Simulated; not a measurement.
NaI with Cl replacing I — gradients around a point defect

Defect: Cl replacing I, neutral cell, 54 atoms; a supercell of NaI (rock salt type, Fm-3m) built from a computed structure from the Materials Project (it need not be an observed phase), with all atoms left at the host's positions.

Space group Fm-3m (No. 225); a = 19.3119 Å.

| site | Wyckoff | site symmetry | x | y | z |
| --- | --- | --- | --- | --- | --- |
| Na1 | 32f | .3m | 0.3333 | 0.8333 | 0.8333 |
| Na2 | 24e | 4m.m | 0.5000 | 0.0000 | 0.8333 |
| Na6 | 48h | m.m2 | 0.8333 | 0.1667 | 0.0000 |
| Na27 | 4a | m-3m | 0.0000 | 0.5000 | 0.5000 |
| Cl | 4b | m-3m | 0.5000 | 0.0000 | 0.0000 |
| I29 | 48i | m.m2 | 0.6667 | 0.1667 | 0.0000 |
| I32 | 32f | .3m | 0.8333 | 0.1667 | 0.1667 |
| I42 | 24e | 4m.m | 0.0000 | 0.5000 | 0.3333 |

One atom of each set is listed; the run and its k-mesh use a cell of 54 atoms with edges of 13.66, 13.66, 13.66 Å.

Level of theory: DFT, PBE, plane waves and PAW, scalar-relativistic, 420 eV cutoff, Γ-centred 2×2×2 k-points, Fermi–Dirac smearing 0.01 eV.

C_Q = eQV_zz/h, which is 24.18 MHz for Q = 1 b and V_zz = 10²¹ V/m²; η = (V_xx − V_yy)/V_zz.

Moments used: Q(35Cl) = -81.12 mb; Q(23Na) = 104.0 mb; Q(127I) = -688.2 mb.

(1) List the sites by distance from the defect with their parameters.

Answers

(1) The run is not spin-polarised.

| site | atoms alike | distance (Å) | to the next image (Å) | V_zz (10²¹ V/m²) | η | C_Q (MHz) |
| --- | --- | --- | --- | --- | --- | --- |
| Cl | 1 | 0.00 | 13.66 | 0.00 | – | 0 |
| Na2 | 6 | 3.22 | 11.61 | 0.10 | 0.00 | 0.256 |
| I29 | 12 | 4.55 | 9.10 | 0.19 | 0.17 | -3.17 |
| Na1 | 8 | 5.57 | 9.66 | <0.005 | – | ≈0 |
| I42 | 6 | 6.44 | 10.18 | <0.005 | – | ≈0 |
| Na6 | 12 | 7.20 | 7.20 | <0.005 | – | ≈0 |
| I32 | 8 | 7.88 | 7.88 | <0.005 | – | ≈0 |
| Na27 | 1 | 9.66 | 9.66 | 0.00 | – | 0 |

In the pure host every site is cubic and has no gradient, so all of these come from the defect and its images.

The impurity has 6 Na at 3.22 Å.

The defect repeats with the cell of 54 atoms, so it feels its images. Na6, I32 and Na27 lie about as near to a second image as to the first, so V_zz and η there (zeros too) aren't those beside a lone defect. Without spin–orbit coupling the gradients at and beside I can be off by some per cent, at some sites by more. The neighbours have not yet relaxed around the defect (largest force 0.23 eV/Å), so a real crystal will differ.

Hardware: 4 threads of Arm Neoverse N1 (aarch64; 8 cores open to the job, memory cap 8.0 GiB, no GPU), a shared host with a load of 0.3 a core. Wall time 2.5 min, CPU time 9.4 min, peak memory 6.3 GiB.
